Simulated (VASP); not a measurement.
# Li2S: single point with PBEsol

Crystal: Li2S.

```xyz
3
Lattice="0.1337 2.8540 2.8540 2.9877 0.0000 2.9877 2.8540 2.8540 0.1337" Properties=species:S:1:pos:R:3 pbc="T T T"
Li    1.4939    1.4270    1.4939
Li    4.4816    4.2810    4.4816
S     0.0000    0.0000    0.0000
```

The cell isn't the ideal one: strain +0.0937 x Voigt [0, 0, 0, 0, 1, 0], atoms carried along.

```json
{"Program": "VASP 6.6.1", "Task": "single point", "Functional": "PBEsol", "Potentials or basis": "VASP PAW PBE potentials, release 64 (Li_sv, S)", "Cutoff": "520 eV", "k mesh": "8 × 8 × 8", "Occupations": "gaussian, width 0.05 eV", "Spin": "no spin polarisation"}
```

| Quantity | Value |
| --- | --- |
| Largest force | 0.107 eV/Å |
| Band gap on the k mesh | 3.04 eV, indirect (least direct gap 3.78 eV) |

Forces in eV/Å, atoms in the order of the input:
```
Li   0.000 -0.107  0.000
Li   0.000  0.107  0.000
S    0.000  0.000  0.000
```

Levels at points of the mesh, in eV from the valence-band top:
```
           k point  band 4  band 5  band 6  band 7  band 8  band 9
(0.00, 0.00, 0.00)   -0.25   -0.16    0.00    3.78    5.50    6.21
(0.50, 0.00, 0.00)   -3.06   -0.79   -0.75    5.71    5.93    6.45
(0.00, 0.50, 0.00)   -3.06   -0.56   -0.49    5.80    6.45    6.82
(0.50, 0.50, 0.00)   -2.36   -1.58   -1.54    3.08    6.90   10.41
(0.50, 0.00, 0.50)   -2.33   -1.87   -1.24    3.04    6.96   10.56
```

Run time: 34 s on 1 thread of AMD EPYC 9R45 (Zen 5), on a shared host, peak memory 0.15 GiB.

Caveat: the PAW data sets were made with another functional, which shifts forces and pressure a little. A k mesh can miss the band edges.
